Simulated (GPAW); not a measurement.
Crystal: MnRh.

```
CELL_PARAMETERS angstrom
3.04400 0.00000 0.00000
0.00000 3.04400 0.00000
0.00000 0.00000 3.04400
ATOMIC_POSITIONS crystal
Rh 0.50000 0.50000 0.50000
Mn 0.00000 0.00000 0.00000
```

Base run:

- Program: GPAW 26.7.0
- Functional: LDA
- Potentials or basis: the program's PAW data sets (release 1.2.1) made for this functional
- Cutoff: 600 eV
- Basis: pw
- k mesh: 9 × 9 × 9
- Occupations: fermi-dirac, width 0.05 eV
- Spin: collinear spin, ferromagnetic start
- Starting moments: [0.6, 4.0] μB

Its results: pressure -15.5 GPa; net moment 4.05 μB per cell; site moments Rh +0.55; Mn +3.32 μB.

Q: The run is repeated on the same cell with these changes: functional from LDA to PBEsol; potentials or basis from the program's PAW data sets (release 1.2.1) made for this functional to PAW data sets generated in the run's folder for this functional. What comes out?

A: Pressure -8.6 GPa; net moment 4.07 μB per cell; site moments Rh +0.51; Mn +3.39 μB.

Wall-clock times with 2 atoms in the input: LDA band structure, 86 s; PBEsol band structure, 92 s. They ran on one thread of Arm Neoverse V1. Each time covers all that its run computed. The hosts were shared with other jobs.
